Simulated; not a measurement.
EuZn2P2:

```
CELL_PARAMETERS angstrom
4.06419 0.00000 0.00000
-2.03209 3.51969 0.00000
0.00000 0.00000 6.91073
ATOMIC_POSITIONS crystal
Eu 0.00000 0.00000 0.00000
Zn 0.33333 0.66667 0.63406
Zn 0.66667 0.33333 0.36594
P 0.33333 0.66667 0.27023
P 0.66667 0.33333 0.72977
```

The cell is a database's computed one.

- Program: an electronic-structure code
- Task: relaxation of cell and atoms
- Functional: PBE
- Dispersion: D3(BJ)
- Potentials or basis: built-in PAW
- Cutoff: 420 eV (not typed: the program's choice for these potentials)
- k mesh: 8 × 8 × 4
- Occupations: fermi-dirac, width 0.05 eV
- Spin: collinear spin, ferromagnetic start
- Starting moments: [7.0, 0.0, 0.0, 0.0, 0.0] μB

At the start: volume 19.77 Å³/atom.

Where does the relaxation end?

It ends after 5 steps and the volume is 18.91 Å³/atom (-4.4 %); space group P-3m1 (No. 164, to 0.05 Å); moment 6.99 μB per cell.

Step by step:
```
step  energy change (eV)  largest force (eV/Å)  volume (Å³)
   1              0.0000                0.1791        98.86
   2             -0.0397                0.2618        93.59
   3             -0.0502                0.0109        94.63
   4             -0.0503                0.0045        94.55
   5             -0.0482                0.0047        94.55
```

Final structure:
```cif
data_structure
_symmetry_space_group_name_H-M 'P 1'
_symmetry_Int_Tables_number 1
_cell_length_a 4.0257
_cell_length_b 4.0257
_cell_length_c 6.7369
_cell_angle_alpha 90.000
_cell_angle_beta 90.000
_cell_angle_gamma 120.000
_cell_volume 94.55
loop_
_atom_site_label
_atom_site_type_symbol
_atom_site_fract_x
_atom_site_fract_y
_atom_site_fract_z
_atom_site_occupancy
Eu1 Eu 0.00000 0.00000 0.00000 1
Zn1 Zn 0.33333 0.66667 0.63508 1
Zn2 Zn 0.66667 0.33333 0.36492 1
P1 P 0.33333 0.66667 0.26487 1
P2 P 0.66667 0.33333 0.73513 1
```

Caveat: the plane-wave basis is chosen anew once the cell has moved, so the energies of steps on either side of that aren't comparable; a cell with one magnetic atom can't hold antiferromagnetic order, which such compounds often take; without U or exact exchange the f levels are misplaced, which can close gaps and shift moments and volumes.

Time and hardware: the PBE+D3(BJ) cell relaxation behind this (5 atoms in its input) took 2 min (wall time) on 2 threads of Intel Xeon at 2.5 GHz (Skylake/Cascade Lake), with a peak memory of 0.56 GiB. The command was `dft run input.yaml --threads 2 --pin off --max-ram 5632MiB --backend cpu --events-out ev --progress --plain --runs-dir out`. The host was shared, so the time is rough. The program was a development build.
